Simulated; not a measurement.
Crystal: GdMg.

```
Gd Mg
1.0
     3.82400    0.00000    0.00000
     0.00000    3.82400    0.00000
     0.00000    0.00000    3.82400
Gd Mg
1 1
Direct
  0.00000 0.00000 0.00000
  0.50000 0.50000 0.50000
```

Base run:

| Property | Result |
| --- | --- |
| Program | unnamed code |
| Functional | PBE |
| Potentials or basis | built-in PAW |
| Cutoff | 420 eV (not typed: the program's choice for these potentials) |
| k mesh | 7 × 7 × 7 |
| Occupations | fermi-dirac, width 0.05 eV |
| Spin | no spin polarisation |

Its results: band gap on the k mesh none (metal or under the smearing width); pressure 1.0 GPa.

Problem. The run is repeated on the same cell with these changes: spin from no spin polarisation to collinear spin, random start. What comes out?

Solution. Band gap on the k mesh none (metal or under the smearing width); pressure 0.3 GPa; net moment -7.54 μB per cell; site moments Gd -7.18; Mg -0.03 μB.

Caveats: without U or exact exchange the f levels are misplaced, which can close gaps and shift moments and volumes; spin-orbit coupling is left out, which moves the levels of the heavy elements (some runs).

Cost: of two timed runs behind this (PBE single point; inputs of 2 atoms), the shorter took 1.1 s of wall time and the longer 2.4 s, on 2 threads of Arm Neoverse V2. Launch command: `dft run input.yaml --threads 2 --pin off --max-ram 5632MiB --backend cpu --events-out ev --progress --plain --runs-dir out`. The hosts were shared, and the program was a development build.
